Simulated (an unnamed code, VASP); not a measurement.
Two plane-wave programs on MgS

File INCAR:

```
SYSTEM = MgS
PREC     = Accurate       ! precision mode
ENCUT    = 600            ! plane-wave cutoff, eV
EDIFF    = 1E-6           ! SCF threshold, eV
ISMEAR   = 0              ! smearing method
SIGMA    = 0.02           ! smearing width, eV
LREAL    = .False.        ! projectors in reciprocal space
LASPH    = .True.         ! aspherical terms in the spheres
NELM     = 100            ! most SCF steps
ALGO     = Normal         ! electronic algorithm
ISIF     = 3              ! what is computed and relaxed
LWAVE    = .False.        ! write WAVECAR
LCHARG   = .False.        ! write CHGCAR
GGA      = PE             ! functional
IBRION   = 2              ! ionic algorithm
NSW      = 80             ! ionic steps
EDIFFG   = -0.01          ! ionic threshold
```

KPOINTS

```
regular mesh
0
Gamma
  6 6 4
  0 0 0
```

Contents of POSCAR:

```
MgS
1.0
    4.0877244276      0.0000000000      0.0000000000
   -2.0438622138      3.5400731979      0.0000000000
    0.0000000000      0.0000000000      6.7092743691
Mg S
2 2
Direct
    0.3333333333      0.6666666667      0.0000468389
    0.6666666667      0.3333333333      0.5000468389
    0.3333333333      0.6666666667      0.3749531611
    0.6666666667      0.3333333333      0.8749531611
```

Input for the unnamed code:

```yaml
crystal:
  lattice:
    - [4.0877244276, 0.0, 0.0]
    - [-2.0438622138, 3.5400731979, 0.0]
    - [0.0, 0.0, 6.7092743691]
  atoms:
    - { symbol: Mg, position: [0.3333333333, 0.6666666667, 4.68389e-05] }
    - { symbol: Mg, position: [0.6666666667, 0.3333333333, 0.5000468389] }
    - { symbol: S, position: [0.3333333333, 0.6666666667, 0.3749531611] }
    - { symbol: S, position: [0.6666666667, 0.3333333333, 0.8749531611] }
basis:
  ecutwfc: 420
kpoints:
  mp_grid: { grid: [6, 6, 4] }
hamiltonian:
  xc: pbe
scf:
  occupations: { method: gaussian, width: 0.02 }
output:
  forces: true
  stress: true
  eigenvalues: true
relax:
  adjacent_minimum: "off"
  f_tol: 0.01
  max_steps: 60
  cell: { stress_tol: 0.1 }
```

Alike in both runs: task relaxation of cell and atoms; functional PBE; k mesh 6 × 6 × 4; occupations gaussian, width 0.02 eV; no spin polarisation.

```csv
,VASP,unnamed code
version,VASP 6.6.1,unnamed code
potentials or method,"VASP PAW PBE potentials, release 64 (Mg, S)","scalar-relativistic, plane waves, PAW"
plane-wave cutoff (eV),600,420
valence electrons in the cell,16,32
```

The unnamed code gave:

- gap on the k mesh at the Fermi level, each at its own relaxed structure (eV): 3.38
- relaxed volume (Å³/atom): 23.10
- relaxed cell length with the largest relative difference (Å): 6.494
- energy change over the relaxation (meV/atom): -11

Question: Estimate VASP's values.

Answer: gap on the k mesh at the Fermi level, each at its own relaxed structure (eV): 3.38; relaxed volume (Å³/atom): 23.05; relaxed cell length with the largest relative difference (Å): 6.490; energy change over the relaxation (meV/atom): -12.

The two sets of potentials don't hold the same shells in valence.

Run times:

|  | unnamed code | VASP |
| --- | --- | --- |
| wall time | 8.4 s | not given |
| run on | 1 thread | 1 core |
| processor | Intel Xeon 6975P-C (Granite Rapids) | Intel Xeon Platinum 8559C (Emerald Rapids) |
| launch command | `dft run input.yaml --threads 1 --pin off --max-ram 2560MiB --backend cpu --events-out ev --progress --plain --runs-dir out` | `mpirun -np 1 vasp_std > vasp.out` |

Each time is that of a single run on a host shared with other jobs, which can slow it. The unnamed code's time covers its whole relaxation, of 5 steps. The unnamed code was a development build. These times show the scale of the cost.
